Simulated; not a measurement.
**MgTe under changes of volume**

One of the cells (26.386 Å³/atom); the others are scaled copies at fixed shape and fractional positions:

```
CELL_PARAMETERS angstrom
4.21429 0.00000 0.00000
-2.10715 3.64969 0.00000
0.00000 0.00000 6.86211
ATOMIC_POSITIONS crystal
Te 0.66667 0.33333 0.75000
Te 0.33333 0.66667 0.25000
Mg 0.00000 0.00000 0.00000
Mg 0.00000 0.00000 0.50000
```

The cell comes from a database or a generator and needn't be the stable form of this composition.

* Program: an electronic-structure code
* Functional: PBEsol
* Potentials or basis: all-electron LAPW, scalar-relativistic
* Cutoff: 152 eV (chosen from the basis error)
* Basis error allowed: 0.002 eV/atom
* k mesh: 7 × 7 × 4
* Occupations: fermi-dirac, width 0.05 eV
* Spin: no spin polarisation

| volume (Å³/atom) | energy over the lowest point (meV/atom) | pressure (GPa) | gap on the mesh (eV) |
| --- | --- | --- | --- |
| 24.803 | ? | ? | ? |
| 25.331 | 1.13 | 0.9 | 1.06 |
| 25.859 | 0.00 | -0.2 | 1.05 |
| 26.386 | 2.18 | -1.1 | 1.05 |
| 26.914 | 7.35 | -2.0 | 1.05 |
| 27.442 | 15.19 | -2.7 | 1.05 |
| 27.969 | 25.42 | -3.4 | 1.04 |

What does the run at 24.803 Å³/atom give?

Energy over the lowest point 5.94 meV/atom; pressure 2.1 GPa; gap on the mesh 1.05 eV.

Worked out: A Birch-Murnaghan fit of order 3 (a polynomial in V^(-2/3)) to the other rows has its minimum at 25.77 Å³/atom with B0 = V·E''(V) = 50 GPa and B' = 4.3 at fixed shape and positions, which overstates the stiffness. It gives 5.96 meV/atom at 24.803 Å³/atom, against the run's 5.94, and -dE/dV = 2.1 GPa, against 2.1. A straight line through the other rows of the gap, of slope -0.144 eV per unit of ln V, extrapolates to 1.06 eV, against the run's 1.05.

Energies are extrapolated to zero smearing.

Caveats: spin-orbit coupling is left out, which moves the levels of the heavy elements; an odd mesh through Γ misses points on the zone boundary, where band edges often lie.

Timing: 7 timed runs behind this (PBEsol single point; inputs of 4 atoms) took 5.3 to 5.8 s of wall time each (median 5.6 s), on 2 threads of AMD EPYC 7R43 (Zen 3). Launch command: `dft run input.yaml --threads 2 --pin off --max-ram 6144MiB --backend cpu --events-out ev --progress --plain --runs-dir out`. The hosts were shared, so the times are rough. The program was a development build.
